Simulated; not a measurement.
**TaNi2: enthalpy under pressure, worked through**

Theory: DFT PBEsol, scalar-relativistic, plane waves, PAW. Run with 420 eV cutoff, 18×18×18 k-mesh, Gaussian smearing of 0.10 eV, no spin polarisation.

Reference structure (relaxed):

```
CELL_PARAMETERS angstrom
-1.56785 1.56785 3.89660
1.56785 -1.56785 3.89660
1.56785 1.56785 -3.89660
ATOMIC_POSITIONS crystal
Ta 0.00000 0.00000 0.00000
Ni 0.33342 0.33342 0.00000
Ni 0.66658 0.66658 0.00000
```

Cell and atoms were relaxed at each target pressure within the start's symmetry (I4/mmm), at zero temperature; other phases can be more stable under pressure. H = E + PV with P the target; E is the free energy at the smearing used, whose derivative the pressure is, per atom and counted from zero pressure. Spin polarisation was left out, and a magnetic state may lie lower.

Spin–orbit coupling is left out, which can shift energies with elements as heavy as these.

```
P (GPa) V (Å³/atom) E − E0 (meV) H − H0 (meV)
      0       12.771           0.0           0.0
      2       12.665           0.7         158.8
      5       12.513           4.0         394.5
     10       12.284          14.6         781.4
     20       11.882          51.9        1535.2
     40       11.240         170.2        2976.5
```

Thermodynamics gives dH/dP = V along a relaxed path. Integrate V over P by the trapezoid rule and compare with the computed enthalpies.

With 1 eV/Å³ = 160.22 GPa, each step adds the mean volume times ΔP / 160.22:
```csv
P (GPa),∫V dP (meV),H − H0 (meV),difference (meV)
2,158.8,158.8,0.0
5,394.5,394.5,0.0
10,781.4,781.4,0.1
20,1535.6,1535.2,0.4
40,2978.8,2976.5,2.3
```

V(P) curves upward, so the trapezoid rule runs high; integrating a smooth curve through the same points puts that excess at about 2.4 meV at 40 GPa, against the 2.3 meV found.

At 40 GPa, how much of the enthalpy change is stored energy and how much is the PV term?

E rises by 170 meV/atom and PV is 40 × 11.240 / 160.22 = 2806 meV/atom, so PV makes 94 % of ΔH. So between rival structures at high pressure a small difference in volume can outweigh the difference in energy: 1 % of this volume is worth 28.1 meV/atom at this pressure.

What bulk modulus do the lowest pressures give?

From the pressures that the runs reached, -2.02 GPa (12.883 Å³) and 2.00 GPa (12.665 Å³), B = −ΔP/Δln V = 4.02 / 0.0170 = 236 GPa, a mean over that range.

Cost: 7 of the runs behind this (inputs of 3 atoms) needed 59 s to 2.6 min of wall time each (median 74 s), on one thread (processor not recorded). Among them: PBEsol cell relaxation, 2.6 min. The program was a development build.
